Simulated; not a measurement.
ReNCl4:

```xyz
6
Lattice="-4.4010 4.4010 2.0528 4.4010 -4.4010 2.0528 4.4010 4.4010 -2.0528" Properties=species:S:1:pos:R:3 pbc="T T T"
Re    0.0000    0.0000    4.0464
Cl    0.5962    2.2001    0.2930
Cl    2.2001   -0.5962    0.2930
Cl    6.6019    0.5962    0.2930
Cl   -0.5962    6.6019    0.2930
N     0.0000    0.0000    2.3559
```

The cell comes from a database or a generator and needn't be the stable form of this composition.

```yaml
Program: an electronic-structure code
Task: single point
Functional: PBE
Potentials_or_basis: built-in PAW
Cutoff: "420 eV (not typed: the program's choice for these potentials)"
k_mesh: 7 × 7 × 7
Occupations: fermi-dirac, width 0.05 eV
Spin: no spin polarisation
```

On this cell: pressure -0.5 GPa; largest force 0.662 eV/Å; band gap on the k mesh 1.11 eV, indirect (least direct gap 1.28 eV).

The same run follows on a disturbed copy (atoms moved at random, drawn with an rms of 0.05 Å):

```
CELL_PARAMETERS angstrom
-4.40100 4.40100 2.05283
4.40100 -4.40100 2.05283
4.40100 4.40100 -2.05283
ATOMIC_POSITIONS crystal
Re 0.98226 0.97929 0.00526
Cl 0.33874 0.15202 0.32068
Cl 0.00736 0.33051 0.17401
Cl 0.12974 0.81601 0.82035
Cl 0.81990 0.99686 0.68251
N 0.57187 0.57111 0.99685
```

What changes?

The energy moves by +7.5 meV/atom; pressure 0.2 GPa; largest force 1.104 eV/Å; band gap on the k mesh 1.07 eV, indirect (least direct gap 1.25 eV).

Forces in eV/Å, atoms in the order of the input:
```
Re   0.161 -0.479  0.981
Cl   0.041 -0.374 -0.229
Cl  -0.271  0.300 -0.183
Cl  -0.280  0.136  0.045
Cl   0.074  0.135 -0.047
N    0.275  0.282 -0.567
```

Stress tensor (GPa, compression positive):
```
 0.35 -0.02 -0.57
-0.02 -0.92 -0.24
-0.57 -0.24  1.18
```

Caveats: odd divisions of the mesh miss points on the zone boundary, where band edges often lie, so the gap on the mesh can be too wide; spin-orbit coupling is left out, which moves the levels of the heavy elements.

A k mesh can miss the band edges.

Of two timed runs behind this (PBE single point; inputs of 6 atoms), the shorter needed 8.5 s of wall time and the longer 28 s, on 2 threads of Arm Neoverse V2. Launch command: `dft run input.yaml --threads 2 --pin off --max-ram 5120MiB --backend cpu --events-out ev --progress --plain --runs-dir out`. The hosts were shared with other jobs. The program was a development build.
